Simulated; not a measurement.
Fe, DFT, PBEsol, PAW with the program's default frozen-core files, scalar-relativistic, run on 1 thread of Intel(R) Xeon(R) Platinum 8488C (Sapphire Rapids) on a shared host.

Structure from Materials Project entry mp-136 (possibly hypothetical), not relaxed further. The listed cell was then made from it by scaling, straining or moving an atom.

Command: `dft run input.yaml --threads 1 --pin off --max-ram 3072MiB --backend cpu --events-out ev --progress --plain --runs-dir out`

```yaml
crystal:
  lattice:
    - [2.4341575853, -0.0121707879, -0.0121707879]
    - [-1.2276190042, 2.1141276997, -0.0044548176]
    - [-0.0192096723, -0.0192096723, 3.84193447]
  atoms:
    - { symbol: Fe, position: [0.3333333333, 0.6666666667, 0.25] }
    - { symbol: Fe, position: [0.6666666667, 0.3333333333, 0.75] }
kpoints:
  mp_grid: { grid: [17, 17, 10] }
scf:
  occupations: { method: fermi_dirac, width: 0.08 }
hamiltonian:
  xc: pbesol
  pseudopotentials: { kind: paw }
output:
  forces: true
  stress: true
  eigenvalues: true
  efg: { contact_densities: true }
  write_density: true
  write_potential: true
  elf: true
  volumetric_format: npy
```

Question: How large is the problem that the program sets up?

Answer: 1446 irreducible k-points, 389 plane waves at Γ, 20 bands.

Question: Estimate the wall time and the peak memory.

Answer: 38 s of wall time for 6 SCF iterations, with a peak of 0.85 GiB. Times on shared machines scatter by tens of per cent.

Question: And the same cell and mesh by all-electron PAW (datasets made for this crystal), asked for forces, stress, eigenvalues, efg, on the same hardware?

Answer: 4 min, peak memory 2 GiB.
